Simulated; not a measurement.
# CaP2Pd2: structure and electronic properties, part 2 of 2

This session takes CaP2Pd2 and sets out to find the equilibrium cell, compute bands, density of states and charges and compare with the cell as listed.

DFT PBE, scalar-relativistic, plane waves, PAW.

### Step 4. Electronic structure at the relaxed geometry

Input file input.yaml:

```yaml
crystal:
  lattice:
    - [-2.0918274912, 2.0918274912, 4.8514580338]
    - [2.0918274912, -2.0918274912, 4.8514580338]
    - [2.0918274912, 2.0918274912, -4.8514580338]
  atoms:
    - { symbol: Ca, position: [0.0, 0.0, 0.0] }
    - { symbol: P, position: [0.6129047213, 0.6129047213, 0.0] }
    - { symbol: P, position: [0.3870952787, 0.3870952787, 0.0] }
    - { symbol: Pd, position: [0.75, 0.25, 0.5] }
    - { symbol: Pd, position: [0.25, 0.75, 0.5] }
basis:
  ecutwfc: 420
kpoints:
  mp_grid: { grid: [12, 12, 12] }
  band_path:
    path:
      - [[0.0, 0.0, 0.0], [0.0, 0.0, 0.5], [0.25, 0.25, 0.25], [0.0, 0.5, 0.0], [0.0, 0.0, 0.0], [0.5, 0.5, -0.5], [0.29647797, 0.70352203, -0.29647797]]
      - [[-0.29647797, 0.29647797, 0.29647797], [0.0, 0.0, 0.0]]
      - [[0.0, 0.0, 0.5], [-0.09295595, 0.09295595, 0.5]]
      - [[0.5, 0.5, -0.09295595], [0.5, 0.5, -0.5]]
    npoints: 14
hamiltonian:
  xc: pbe
scf:
  occupations: { method: gaussian, width: 0.1 }
  n_extra_bands: 12
output:
  forces: true
  stress: true
  eigenvalues: true
  populations: true
  dos: { projected: true, de: 0.02, nscf_kmesh: { grid: [18, 18, 18] } }
  bader: true
  write_density: true
  write_potential: true
  elf: true
  volumetric_format: npy
```

Run with:

```console
$ dft run input.yaml --threads 1 --pin off --max-ram 2560MiB --backend cpu --events-out ev --progress --plain --runs-dir out
```

The program printed:

```text
Warning: RAYON_NUM_THREADS=1 ignored (pool sized by the plan → 1); use --threads N
scf.n_extra_bands = 12 over 28 filled bands (N_el = 56.0): the run solves 40 bands
Engine: dft, x86_64-unknown-linux-gnu
Pseudopotentials: kind: paw
Pseudopotential: Ca, paw, valence charge 10, recommended cutoff 420 eV (normal), Ca.paw
Pseudopotential: P, paw, valence charge 5, recommended cutoff 420 eV (normal), P.paw
Pseudopotential: Pd, paw, valence charge 18, recommended cutoff 420 eV (normal), Pd.paw
Functional definition: PBE
  parameter kappa = 0.804
  parameter beta = 0.06672455060314922
  exchange = pbe_x(kappa = kappa, mu = beta*pi^2/3)
  correlation = pbe_c(beta = beta)
Crystal: 5 atoms, lattice volume = 84.915 Å³
Basis set: ecut = 420 eV, 1653 PW (Γ), exchange–correlation on 80×80×80 points (8 copies of the dense FFT grid, shifted against one another)
Bands: 40, of which v1, the nominal top of the filled ones, is band 28 counted from 1 (27 counted from 0)
Symmetry: 16 space group operations
Space group: I4/mmm (ITA 139), of the structure as read, at distance tolerance 4.4e-5 Å
k-points: 163 of 1728
Non-local potential: Ca, projectors of the file, l = 0: 3, l = 1: 2, l = 2: 2
Non-local potential: P, projectors of the file, l = 0: 2, l = 1: 2, l = 2: 2
Non-local potential: Pd, projectors of the file, l = 0: 2, l = 1: 2, l = 2: 2, l = 3: 1
PAW form: soft (Blöchl's): semilocal exchange-correlation on the pseudo side does not see the compensation charge
PAW one-centre angular grid: Ca, 110 points (default); XC on 64 Gauss nodes
PAW one-centre angular grid: P, 110 points (default); XC on 64 Gauss nodes
PAW one-centre angular grid: Pd, 590 points (default); XC on 64 Gauss nodes
Initial density: superposition of atomic densities (neutral atoms: chi_scale 0, normalization atom), corrected by the library's trained network
Initial wavefunctions: pseudopotential atomic-orbital guess
Functional: x = pbe(κ = 0.804, μ = 0.2195149727645171), c = pbe(β = 0.06672455060314922)
SCF iter   1: F=—  HF=-17278.232834 eV  |F-HF|=—  |Δ(HF+E_count)|=         —  Δρ=1.59e-3  dr2=8.51e-4  ethr=1.77e-3  ⟨swp⟩=8.5  Hψ=34117  notcnv=0  defer=201
preconditioner: auto → Kerker (q_TF=auto, 2.545 Å⁻¹)  [metal: Δε(μ)=0.022 eV  Ē_g=11.762 eV  σ=0.100 eV  W_gap=0.12  n_scr=30 (ndim 8)  ℏωp=24.8 eV  f_vac=0.000  D(μ)=1.78/eV (n_scr^D=10)]
SCF iter   2: F=—  HF=-17278.233742 eV  |F-HF|=—  |Δ(HF+E_count)|=   9.08e-4  Δρ=9.98e-4  dr2=8.22e-4  ethr=1.52e-6  ⟨swp⟩=3.1  Hψ=13688  notcnv=0  defer=257
SCF iter   3: F=—  HF=-17278.233889 eV  |F-HF|=—  |Δ(HF+E_count)|=   1.47e-4  Δρ=4.90e-4  dr2=2.37e-4  ethr=1.47e-6  ⟨swp⟩=1.0  Hψ=5878  notcnv=0  defer=257
SCF iter   4: F=—  HF=-17278.233943 eV  |F-HF|=—  |Δ(HF+E_count)|=   5.44e-5  Δρ=8.74e-5  dr2=2.09e-5  ethr=4.23e-7  ⟨swp⟩=2.1  Hψ=7923  notcnv=0  defer=257
SCF iter   5: F=—  HF=-17278.233945 eV  |F-HF|=—  |Δ(HF+E_count)|=   1.81e-6  Δρ=4.18e-5  dr2=4.90e-6  ethr=3.73e-8  ⟨swp⟩=1.5  Hψ=6265  notcnv=0  defer=257
SCF iter   6: F=—  HF=-17278.233945 eV  |F-HF|=—  |Δ(HF+E_count)|=   5.55e-7  Δρ=2.57e-5  dr2=1.16e-6  ethr=8.75e-9  ⟨swp⟩=1.8  Hψ=6673  notcnv=0  defer=257
SCF iter   7: F=—  HF=-17278.233945 eV  |F-HF|=—  |Δ(HF+E_count)|=   1.66e-7  Δρ=1.05e-5  dr2=1.98e-7  ethr=2.08e-9  ⟨swp⟩=1.7  Hψ=6475  notcnv=0  defer=257
SCF iter   8: F=-17278.233944 eV  HF=-17278.233945 eV  |F-HF|=2.94e-8  |Δ(HF+E_count)|=   3.07e-8  Δρ=4.27e-6  dr2=3.29e-8  ethr=1.79e-10  ⟨swp⟩=15.1  Hψ=45106  notcnv=0
SCF 1 converged in 8 iterations: F = -17278.233944 eV  dr2 = 3.29e-8
NSCF: frozen V_eff on 130 k-points
NSCF: frozen V_eff on 480 k-points
SCF converged after 8 iterations
Free energy (F): -17278.233944 eV
Harris-Foulkes:  -17278.233945 eV  (|F-HF|=2.94e-8)
Internal energy: -17278.225065 eV  (E = F + TS)
E sigma→0 (E₀):  -17278.229505 eV
Entropy (-TS):   -0.008880 eV (-1.776 meV/atom)
Fermi energy:    13.608666 eV
--- Per-component energies (eV) ---
  E_band       = -542.031427
  E_kinetic    = 1452.483455
  E_local      = -6074.352584  (includes V_loc(G=0)·N_el)
  E_nonlocal   = 563.453177
  E_hartree    = 2488.405494
  E_xc         = -601.264582
  E_vxc        = -721.105224  (∫ρ·V_xc dr)
  E_paw        = -9497.974838  (= ΣΔE_a)
  E_vpaw       = -739.336250  (= ΣTr[D̂ρ^β])
  E_aug_tail   = 0.000437  (compensation charges beyond the density's cutoff)
  E_ewald      = -5608.975623
  E_smearing   = -0.008880  (= −TS)
  E_closure    = 0.000000  (closes the sum)
  Σ components = -17278.233944   (vs F -17278.233944, Δ=0.00e0)
--- Forces (eV/Å), atoms counted from 1 ---
  atom   1  Ca    -0.00000000     0.00000000    -0.00000000
  atom   2  P     -0.00000000     0.00000000     0.00316125
  atom   3  P      0.00000000     0.00000000    -0.00316125
  atom   4  Pd     0.00000000    -0.00000000     0.00000000
  atom   5  Pd     0.00000000    -0.00000000     0.00000000
  max |Σ_I F_I| component: 2.08e-17 eV/Å
--- Stress (GPa, compression-positive) ---
       -0.005303       0.000000       0.000000
        0.000000      -0.005303       0.000000
        0.000000       0.000000      -0.015990
  P = ⅓ Tr σ = -0.0089 GPa (-0.089 kbar)
--- Band table (eV; the first three rows and the last of 163) ---
  k-point 0: bands = ["-71.2370", "-71.2234", "-37.0261", "-37.0261", "-37.0079", "-36.9882", "-36.9333", "-36.9333", "-27.2475", "-8.2904", "-8.2880", "-8.2880", "0.2917", "3.7058", "6.4800", "8.0764", "8.0764", "8.8870", "9.7237", "10.0418", "10.0418", "10.5847", "10.8759", "11.3688", "12.2288", "12.2288", "12.3590", "13.5080", "13.5080", "14.2102", "15.7116", "17.0547", "17.3899", "18.0783", "18.2531", "18.9122", "18.9122", "20.6805", "21.6198", "21.6198"]
  k-point 1: bands = ["-71.2365", "-71.2238", "-37.0268", "-37.0193", "-37.0073", "-36.9889", "-36.9403", "-36.9327", "-27.2472", "-8.2926", "-8.2907", "-8.2898", "0.3528", "3.7156", "6.5667", "7.9503", "8.1261", "8.9754", "9.5259", "9.9607", "10.3313", "10.5500", "10.8296", "11.2655", "11.6355", "12.1405", "12.7522", "13.0559", "13.3376", "14.8528", "15.9371", "17.2367", "17.5805", "17.6953", "18.5718", "18.9487", "19.0750", "20.7261", "20.8567", "21.3786"]
  k-point 2: bands = ["-71.2353", "-71.2251", "-37.0289", "-37.0054", "-37.0008", "-36.9906", "-36.9594", "-36.9311", "-27.2463", "-8.3039", "-8.2983", "-8.2883", "0.5129", "3.7425", "6.7852", "7.7203", "8.2634", "9.1887", "9.3384", "9.6189", "10.4277", "10.7265", "10.7764", "11.0185", "11.0699", "11.8852", "12.5221", "12.9631", "13.0774", "15.9024", "16.3049", "17.3053", "17.4079", "18.4611", "18.5201", "18.8423", "19.4689", "19.5697", "20.8916", "21.3751"]
  k-point 162: bands = ["-71.2370", "-71.2234", "-37.0261", "-37.0261", "-37.0081", "-36.9881", "-36.9332", "-36.9332", "-27.2469", "-8.3016", "-8.2870", "-8.2870", "0.7845", "2.6326", "6.9846", "8.4737", "8.4737", "8.9196", "9.2742", "9.2742", "9.3764", "10.3369", "11.3768", "11.7692", "11.7692", "12.3588", "12.5479", "15.0938", "15.1198", "15.8911", "16.1865", "16.1865", "16.7573", "17.5265", "17.8759", "17.8759", "18.2430", "18.2430", "19.4242", "19.9132"]
--- Löwdin populations: 5 sites ---
  site symbol       q [e]
     0     Ca      8.5592
     1      P      5.8448
     2      P      5.8448
     3     Pd     17.3657
     4     Pd     17.3657
  spilling = 0.018212 (of n_electrons = 56.000000)
--- Bader charges: 5 sites ---
  site symbol  charge [e]  shift [e]
     0     Ca      1.3843     0.0000
     1      P     -0.4293     0.0049
     2      P     -0.4294     0.0049
     3     Pd     -0.2628     0.0049
     4     Pd     -0.2628     0.0049
  estimated error of the sums over rays = 6.4e-4 e
```

It took 1.9 min on 1 thread of Intel Xeon Platinum 8488C (Sapphire Rapids), shared host; peak memory 1.1 GiB.

Per atom:

```
atom  Löwdin electrons  Bader charge (e)  Bader volume (Å³)
 Ca1              8.56             +1.38               13.2
  P2              5.84             -0.43               17.8
  P3              5.84             -0.43               17.8
 Pd4             17.37             -0.26               18.1
 Pd5             17.37             -0.26               18.1
```

The Löwdin counts miss 1.02 of the 56 electrons, which the atomic orbitals do not span, so they are no charges.

bands.tsv at the labelled points (eV, zero at the Fermi level; the bands nearest the Fermi level):

```
point  band 26  band 27  band 28  band 29  band 30  band 31  band 32  band 33
    Γ    -1.38    -1.25    -0.10    -0.10     0.60     2.10     3.45     3.78
    X    -2.64    -1.29    -1.08    -0.60     1.73     3.64     4.13     4.23
    P    -2.14    -2.14    -0.69    -0.69     1.43     3.86     4.21     4.78
    N    -1.95    -0.98     0.37     1.52     1.59     2.93     3.05     3.44
    Γ    -1.38    -1.25    -0.10    -0.10     0.60     2.10     3.45     3.78
    M    -1.25    -1.06     1.49     1.51     2.28     2.58     2.58     3.15
    S    -1.01    -0.95    -0.40     1.78     2.72     2.75     2.76     3.46
   S0    -1.01    -0.95    -0.40     1.78     2.72     2.75     2.76     3.46
    Γ    -1.38    -1.25    -0.10    -0.10     0.60     2.10     3.45     3.78
    X    -2.64    -1.29    -1.08    -0.60     1.73     3.64     4.13     4.23
    R    -2.22    -1.07    -0.84    -0.53     1.87     3.90     4.07     4.11
    G    -2.22    -1.07    -0.84    -0.53     1.87     3.90     4.07     4.11
    M    -1.25    -1.06     1.49     1.51     2.28     2.58     2.58     3.15
```

Counts of states by energy window (eV from the Fermi level), total and by projection:

```csv
from,to,total,P 3p,Pd 4d
-8,-7,0.02,0.02,0.01
-7,-6,1.91,1.20,0.55
-6,-5,4.09,2.10,1.82
-5,-4,4.88,1.44,3.26
-4,-3,7.15,0.69,6.08
-3,-2,4.52,0.42,3.82
-2,-1,2.86,0.81,1.63
-1,0,2.58,0.99,1.19
0,1,1.38,0.67,0.41
1,2,1.64,0.60,0.21
2,3,2.16,0.42,0.15
3,4,4.26,0.36,0.15
4,5,5.16,0.56,0.12
```

The solved bands begin to run out at 5.6 eV, so nothing above is shown.

Below -8 eV lie 28 or so more states.

The maps below are laid out on this run's own conventional cell (a, b, c = 4.184, 4.184, 9.703 Å).

Density in a lattice plane of the grid's cell (edges 4.18 and 9.70 Å, at 0.000 of the third edge), which holds Ca and P and Pd.

Values in e/Å³, 12 rows by 6 columns:
```
 1.09  0.27  0.09  0.11  0.09  0.27
 0.07  0.11  0.54  2.20  0.54  0.11
 0.19  0.24  3.67 13.69  3.67  0.24
 0.48  0.62  0.62  2.20  0.62  0.62
 0.23  0.62  0.19  0.11  0.19  0.62
 0.75  0.38  0.10  0.05  0.10  0.38
 0.23  0.62  0.19  0.11  0.19  0.62
 0.48  0.62  0.62  2.20  0.62  0.62
 0.19  0.24  3.67 13.69  3.67  0.24
 0.07  0.11  0.54  2.20  0.54  0.11
 1.09  0.27  0.09  0.11  0.09  0.27
 6.92  1.90  0.07  0.05  0.07  1.90
```
Columns run along the first of these edges and rows up along the second, over one cell in 6 and 12 even steps from the bottom left corner. Atoms in the plane (fractional): Ca at (0.00, 0.00), P at (0.00, 0.61), P at (0.00, 0.39), Pd at (0.50, 0.75), Pd at (0.50, 0.25).

ELF in the same plane.

Ten even steps from ' ' (0.01) to '@' (0.85):
```
@@@@++  ......  ++@@
++::  ..::::::..  ::
    ::::--==--::::  
....::--******--::..
----::==++::++==::--
####==--******--==##
  ++%%==--==--==@@++
  ::@@**--::--**@@..
**%%##++::..::++##%%
@@%%**--..  ..--**%%
**%%##++::..::++##%%
  ..@@**--::--**@@::
  ++@@==--==--==%%++
####==--******--==##
----::==++::++==::--
....::--******--::..
    ::::--==--::::  
++::  ..::::::..  ::
@@@@++  ......  ++@@
%%@@%%          %%@@
```
Columns run along the first of these edges and rows up along the second, over one cell in 10 and 20 even steps from the bottom left corner. Atoms in the plane (fractional): Ca at (0.00, 0.00), P at (0.00, 0.61), P at (0.00, 0.39), Pd at (0.50, 0.75), Pd at (0.50, 0.25).

Both are smooth fields of the valence electrons: close to the nuclei they are not physical.

Maxima of ELF outside the ion cores: 0.83 on the P–Pd line, 0.8 Å from P; 0.82 on the P–P line, 0.9 Å from P.

### Step 5. Back to the database's cell

Input file input.yaml:

```yaml
crystal:
  lattice:
    - [-2.0777256697, 2.0777256697, 4.8353414836]
    - [2.0777256697, -2.0777256697, 4.8353414836]
    - [2.0777256697, 2.0777256697, -4.8353414836]
  atoms:
    - { symbol: Ca, position: [0.0, 0.0, 0.0] }
    - { symbol: P, position: [0.61189868, 0.61189868, 0.0] }
    - { symbol: P, position: [0.38810132, 0.38810132, 0.0] }
    - { symbol: Pd, position: [0.75, 0.25, 0.5] }
    - { symbol: Pd, position: [0.25, 0.75, 0.5] }
basis:
  ecutwfc: 420
kpoints:
  mp_grid: { grid: [12, 12, 12] }
hamiltonian:
  xc: pbe
scf:
  occupations: { method: gaussian, width: 0.1 }
output:
  forces: true
  stress: true
  eigenvalues: true
  populations: true
```

Run with:

```console
$ dft run input.yaml --threads 1 --pin off --max-ram 2560MiB --backend cpu --events-out ev --progress --plain --runs-dir out
```

The program printed (excerpt; [...] marks lines left out):

```text
[...]
SCF converged after 8 iterations
Free energy (F): -17278.224626 eV
[...]
E sigma→0 (E₀):  -17278.219952 eV
Entropy (-TS):   -0.009348 eV (-1.870 meV/atom)
Fermi energy:    13.910527 eV
[...]
--- Forces (eV/Å), atoms counted from 1 ---
  atom   1  Ca     0.00000000     0.00000000     0.00000000
  atom   2  P      0.00000000     0.00000000     0.14365071
  atom   3  P     -0.00000000     0.00000000    -0.14365071
[...]
--- Stress (GPa, compression-positive) ---
        1.744641      -0.000000       0.000000
       -0.000000       1.744641       0.000000
        0.000000      -0.000000       2.173862
  P = ⅓ Tr σ = 1.8877 GPa (18.877 kbar)
--- Band table (eV; the first three rows and the last of 163) ---
[...]
--- Löwdin populations: 5 sites ---
  site symbol       q [e]
     0     Ca      8.5579
     1      P      5.8388
     2      P      5.8388
     3     Pd     17.3666
     4     Pd     17.3666
  spilling = 0.018416 (of n_electrons = 56.000000)
```

It took 23 s on 1 thread of Intel Xeon Platinum 8488C (Sapphire Rapids), shared host; peak memory 0.62 GiB.

By site:

```csv
atom,Löwdin electrons
Ca1,8.56
P2,5.84
P3,5.84
Pd4,17.37
Pd5,17.37
```

The Löwdin counts miss 1.03 of the 56 electrons, which the atomic orbitals do not span, so they are no charges.

### Step 6. Changing settings: hubbard.sites [{species: Pd, l: d, u_eff: 5.0}], hubbard.double_counting fll

input.yaml: that of step 5 with these lines changed.

```diff
@@ -17,2 +17,3 @@
   xc: pbe
+  hubbard: { sites: [{ species: Pd, l: d, u_eff: 5.0 }], double_counting: fll }
 scf:
@@ -21,4 +22,3 @@
   forces: true
+  eigenvalues: true
   stress: true
-  eigenvalues: true
-  populations: true
```

Run with:

```console
$ dft run input.yaml --threads 1 --pin off --max-ram 2560MiB --backend cpu --events-out ev --progress --plain --runs-dir out
```

The program printed (excerpt; [...] marks lines left out):

```text
Warning: RAYON_NUM_THREADS=1 ignored (pool sized by the plan → 1); use --threads N
Ca: projections on atomic orbitals take those of the free atom [Ne] 3s2 3p6 4s2, of charge +0.00 (hamiltonian.pseudopotentials.projection_atoms); the dataset's partial waves leave at most 2.9e-7 of an orbital's norm unspanned inside its sphere
[...]
  atom   2  P      0.00000000    -0.00000000    -0.64050908
  atom   3  P      0.00000000    -0.00000000     0.64050908
  atom   4  Pd    -0.00000000    -0.00000000     0.00000000
  atom   5  Pd    -0.00000000     0.00000000     0.00000000
[...]
--- Stress (GPa, compression-positive) ---
        3.865174      -0.000000      -0.000000
       -0.000000       3.865174      -0.000000
        0.000000       0.000000       2.099740
  P = ⅓ Tr σ = 3.2767 GPa (32.767 kbar)
--- Band table (eV; the first three rows and the last of 163) ---
[...]
Occupation matrices written to <dir>
```

Run time: 33 s. Hardware: 1 thread of Intel Xeon Platinum 8488C (Sapphire Rapids), shared host; peak memory 0.9 GiB.

| run | ending | energy change | pressure (GPa) | gap (eV) | force (eV/Å) | cycles | time |
| --- | --- | --- | --- | --- | --- | --- | --- |
| step 5 | converged | 0 | 1.9 | 0.00 | 0.14 | 8 | 23 s |
| variant | converged | +512.8 meV/atom (U changed: no physical gain or loss) | 3.3 | 0.00 | 0.64 | 10 | 33 s |

Changing the Hubbard U moves the energy by +512.8 meV/atom, and the pressure goes from 1.9 to 3.3 GPa and the largest force goes from 0.14 to 0.64 eV/Å. The U term adds an energy of its own, so the shift says nothing about which run is better. Cost: 10 SCF cycles against 8, 33 s against 23 s.

### Step 7. Atoms relaxed in the listed cell

input.yaml: that of step 5 with these lines changed.

```diff
@@ -23,2 +23,5 @@
   eigenvalues: true
-  populations: true
+relax:
+  adjacent_minimum: "off"
+  f_tol: 0.01
+  max_steps: 40
```

Run with:

```console
$ dft run input.yaml --threads 1 --pin off --max-ram 2560MiB --backend cpu --events-out ev --progress --plain --runs-dir out
```

The program printed (excerpt; [...] marks lines left out):

```text
Warning: output.stress: scf.convergence.dr2_threshold = 1e-7 eV (the SCF's general default) is looser than the 5e-10 eV advised for a printed stress (1e-10 eV for each atom of the cell: 5). What an SCF threshold leaves in a stress goes as its square root, and in the free energy as the [...]
Warning: RAYON_NUM_THREADS=1 ignored (pool sized by the plan → 1); use --threads N
[...]
[... 3 set-up lines as earlier in the session ...]
[...]
--- Band table (eV; the first three rows and the last of 163) ---
[...]
--- Relaxed structure (4 steps of the walk, 4 accepted, 0 SCFs on fresh bases) ---
  F+E_penalty+E_count = -17278.22550482 eV   max|allowed force component| = 1.857e-3 eV/Å
  atoms:
    - { symbol: Ca, position: [4.4844906038706325e-20, 4.484490603870644e-20, 8.979744827884461e-35] }
    - { symbol: P, position: [0.6125291032391376, 0.6125291032391376, -3.7656994439515473e-35] }
    - { symbol: P, position: [0.38747089676086266, 0.38747089676086266, -8.690075639888185e-36] }
    - { symbol: Pd, position: [0.7500000000000001, 0.24999999999999994, 0.5000000000000001] }
    - { symbol: Pd, position: [0.24999999999999994, 0.7500000000000001, 0.5000000000000001] }
```

It took 57 s on 1 thread of Intel Xeon Platinum 8488C (Sapphire Rapids), shared host; peak memory 0.66 GiB.

The steps of the relaxation:

| step | E - E(step 1) (eV/cell) | largest force component (eV/Å) |
| --- | --- | --- |
| 1 | 0.0000 | 0.1437 |
| 2 | -0.0006 | 0.0729 |
| 3 | -0.0009 | 0.0019 |
| 4 | -0.0009 | 0.0019 |

Step 1 is the start.

### Step 8. Summary of results

The summary covers parts 1 to 2. Changes of volume or cell count from the first structure of part 1.

| quantity | value |
| --- | --- |
| relaxed cell (conventional) | a = 4.184 Å, b = 4.184 Å, c = 9.703 Å, α = 90.00°, β = 90.00°, γ = 90.00° |
| space group (0.01 Å) | I4/mmm (No. 139) |
| volume | 16.98 Å³/atom |
| formation energy (elements from runs with the same settings, not shown) | -0.86 eV/atom |
| gap | none (metal) |
| states at the Fermi level | 1.88 per eV per cell |
| Bader charges | Ca +1.38, P -0.43, Pd -0.26 e |
| listed cell | 1.9 meV/atom above the relaxed cell, 1.9 GPa, gap none (metal) |
| listed cell, atoms relaxed | 1.7 meV/atom above the relaxed cell, 1.9 GPa, gap none (metal) |
| step 6, run with hubbard.sites [{species: Pd, l: d, u_eff: 5.0}], hubbard.double_counting fll (against step 5) | +512.8 meV/atom; the pressure goes from 1.9 to 3.3 GPa; the largest force goes from 0.14 to 0.64 eV/Å |

What this shows: The cell grew by 1.7 % in volume on relaxing. It comes out metallic. Of the projected weight within 0.25 eV of the Fermi level, the largest part is P 3p (53 %) and Pd 4d (42 %). The projections leave out shells that the potentials don't hold, such as empty d states. Charge transfer between the atoms is strong (Bader charges up to 1.4 e). 
